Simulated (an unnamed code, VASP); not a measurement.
## Two plane-wave programs on MnH2O2 (Pyrochroite)

```xyz
5
Lattice="3.1837 0.0000 0.0000 -1.5918 2.7571 0.0000 0.0000 0.0000 4.3885" Properties=species:S:1:pos:R:3 pbc="T T T"
Mn    0.0000    0.0000    0.0000
O     1.5918    0.9190    3.3967
O     0.0000    1.8381    0.9918
H     1.5918    0.9190    2.4313
H     0.0000    1.8381    1.9573
```

Change from the starting cell: volume scaled by 0.94.

Alike in both runs: task single point; functional PBE; k mesh 9 × 9 × 6; occupations fermi-dirac, width 0.05 eV; collinear spin, ferromagnetic start.

```csv
,VASP,unnamed code
version,VASP 6.6.1,unnamed code
potentials or method,"VASP PAW PBE potentials, release 64 (Mn_pv, O, H)",unnamed-code PAW
plane-wave cutoff (eV),520,420
valence electrons in the cell,27,29
```

VASP gave:

```
gap on the k mesh at the Fermi level (eV)                     : 0.28
least direct gap on the mesh (eV)                             : 0.47
pressure (GPa)                                                : 22.9
largest component of the traceless stress (GPa)               : 0.35
rms of the force components (eV/Å)                            : 0.386
net moment per atom (μB)                                      : 1.00
size of the moment on the site where the two differ most (μB) : 4.46
```

Q: What did the unnamed code give for the same quantities?

A: gap on the k mesh at the Fermi level (eV): 0.27; least direct gap on the mesh (eV): 0.47; pressure (GPa): 22.5; largest component of the traceless stress (GPa): 1.03; rms of the force components (eV/Å): 0.389; net moment per atom (μB): 1.00; size of the moment on the site where the two differ most (μB): 4.05.

Site moments also hang on the region over which each program counts them. Atom by atom the forces differ by 0.054 eV/Å (rms over components). The two sets of potentials don't hold the same shells in valence.

Caveats: a cell with one magnetic atom can't hold antiferromagnetic order, which such compounds often take; an odd mesh through Γ misses points on the zone boundary, where band edges often lie (VASP); odd divisions of the mesh miss points on the zone boundary, where band edges often lie, so the gap on the mesh can be too wide (unnamed code); the pressure holds a Pulay correction of +0.8 GPa for the finite cutoff (unnamed code).

Time and hardware:

- unnamed code: 7.6 s of wall time on 2 threads of an Intel Xeon at 2.7 GHz, started by `dft run input.yaml --threads 2 --pin off --max-ram 5120MiB --backend cpu --events-out ev --progress --plain --runs-dir out`.

Each run was timed once on a shared host, so it is rough. A time includes anything else that the run computed. The unnamed code was a development build.
